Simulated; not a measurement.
The system is Sc3InN.

```
In Sc N
1.0
     4.44820    0.00000    0.00000
     0.00000    4.44820    0.00000
     0.00000    0.00000    4.44820
In Sc N
1 3 1
Direct
  0.00000 0.00000 0.00000
  0.50000 0.00000 0.50000
  0.00000 0.50000 0.50000
  0.50000 0.50000 0.00000
  0.50000 0.50000 0.50000
```

| Quantity | Value |
| --- | --- |
| Program | unnamed code |
| Task | single point |
| Functional | PBE |
| Potentials or basis | built-in PAW |
| Cutoff | 420 eV (not typed: the program's choice for these potentials) |
| k mesh | 6 × 6 × 6 |
| Occupations | fermi-dirac, width 0.05 eV |
| Spin | no spin polarisation |

On this cell: pressure 1.6 GPa; largest force zero by symmetry; band gap on the k mesh none (metal or under the smearing width).

The same run follows on a disturbed copy (atoms moved at random, drawn with an rms of 0.05 Å):

```xyz
5
Lattice="4.4482 0.0000 0.0000 0.0000 4.4482 0.0000 0.0000 0.0000 4.4482" Properties=species:S:1:pos:R:3 pbc="T T T"
In    0.0348   -0.0040    0.0068
Sc    2.2087   -0.0014    2.2189
Sc   -0.0099    2.1930    2.2279
Sc    2.2232    2.2606   -0.0403
N     2.2045    2.2593    2.1941
```

Task: What does the disturbed cell give?

Result: The energy (extrapolated to zero smearing) moves by +6.3 meV/atom; pressure 1.7 GPa; largest force 0.424 eV/Å; band gap on the k mesh none (metal or under the smearing width).

Forces in eV/Å, atoms in the order of the input:
```
In  -0.261  0.082 -0.099
Sc   0.121  0.234 -0.121
Sc  -0.025  0.302 -0.195
Sc   0.001 -0.259  0.336
N    0.164 -0.359  0.080
```

Of two timed runs behind this (PBE single point; inputs of 5 atoms), the shorter took 3.8 s of wall time and the longer 21 s, on 2 threads of Intel Xeon at 2.7 GHz. Launch command: `dft run input.yaml --threads 2 --pin off --max-ram 5120MiB --backend cpu --events-out ev --progress --plain --runs-dir out`. The hosts were shared, and the program was a development build.
